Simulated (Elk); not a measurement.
**BeS under changes of volume**

One of the cells (14.261 Å³/atom); the others are scaled copies at fixed shape and fractional positions:

```
S Be
1.0
     0.00000    2.42500    2.42500
     2.42500    0.00000    2.42500
     2.42500    2.42500    0.00000
S Be
1 1
Direct
  0.75000 0.75000 0.75000
  0.00000 0.00000 0.00000
```

```yaml
Program: Elk 11.2.3 (patched build)
Functional: LDA
Potentials_or_basis: APW+lo converged
rgkmax: 10
k_mesh: 9 × 9 × 9
Occupations: fermi-dirac, width 0.05 eV
Spin: no spin polarisation
```

```csv
volume (Å³/atom),energy over the lowest point (meV/atom),gap on the mesh (eV)
13.405,3.43,2.86
13.690,0.00,2.91
13.975,?,?
14.261,4.48,2.99
14.546,11.70,3.03
14.831,21.81,3.07
15.116,34.55,3.10
```

Problem. What does the run at 13.975 Å³/atom give?

Solution. Energy over the lowest point 0.48 meV/atom; gap on the mesh 2.95 eV.

Worked out: A Birch-Murnaghan fit of order 3 (a polynomial in V^(-2/3)) to the other rows has its minimum at 13.80 Å³/atom with B0 = V·E''(V) = 102 GPa and B' = 3.8. It gives 0.46 meV/atom at 13.975 Å³/atom, against the run's 0.48. A straight line through the other rows of the gap, of slope 2 eV per unit of ln V, gives 2.95 eV, against the run's 2.95.

Energies are extrapolated to zero smearing.

Caveats: an odd mesh through Γ misses points on the zone boundary, where band edges often lie; some core charge leaks from the spheres.

Cost: 7 timed runs behind this (LDA equation of state; inputs of 2 atoms) needed 44 to 51 s of wall time each (median 48 s), on 4 threads of Intel Xeon 6975P-C (Granite Rapids). Launch command: `OMP_NUM_THREADS=4 elk`. The hosts were shared with other jobs.
